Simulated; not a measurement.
# Donors, acceptors and traps in AlGaP₂ (P-4m2)

Plane-wave DFT, PBE, scalar-relativistic PAW potentials, cutoff 420 eV, no spin-orbit coupling; collinear spin where a cell may carry moments. Host AlGaP₂ (P-4m2)*, Kohn–Sham gap 1.63 eV. Supercells of the given numbers of host atoms, atoms relaxed at the host's cell, one site and start each; cells this small leave errors of tenths of an eV. Charged cells carry image-charge and alignment terms; levels count from the valence band top. A star marks a structure that wasn't matched here to a measured phase, so it may never have been made and needn't be stable; unstarred phases aren't always the most stable ones.

| defect | host atoms | levels between neighbouring charges (eV) |
| --- | --- | --- |
| P on an Al site (c) | 32 | (+2/+1) 0.72, (+1/0) 1.03 |
| Si on a P site (g) | 32 | (+1/0) under the valence top, (0/-1) 0.14 |
| Sc on a Ga site (a) | 32 | (+1/0) under the valence top, (0/-1) over the conduction bottom |

Task: Which charge does each defect take with the Fermi level 0.1 eV inside either band edge, and what does it do to the carriers?

Result: A charge q is lowest where E(q) + qE_F is least, so a level marks the Fermi energy at which two charges cost the same; where a level to a lower charge lies under the one before it, the charge between is skipped.
- P on an Al site (c): +2 near the valence top, 0 near the conduction bottom; deep donor (partly filled band).
- Si on a P site (g): 0 near the valence top, -1 near the conduction bottom; acceptor with its level within 0.2 eV of the valence band or below it (partly filled band).
- Sc on a Ga site (a): 0 near the valence top, 0 near the conduction bottom; neutral across this gap.

Where marked, a charge state leaves a partly filled band, of the host or of a defect level that is degenerate or spread by the small cell, so the level is doubtful. Only the charges computed compete, so others of either sign may be missing and a defect may be amphoteric. A level outside the gap means that the carrier costs less in a host band than on the defect. Shallow levels can't be resolved in cells this small, and a functional that widens the gap moves the band edges away from deep levels, so a level near an edge here may be deep in the real crystal.

Cost: about 50 core-minutes for the runs cited, on Arm Neoverse V1, Arm Neoverse V2, Intel Xeon Platinum 8259CL (Skylake/Cascade Lake) (shared hosts).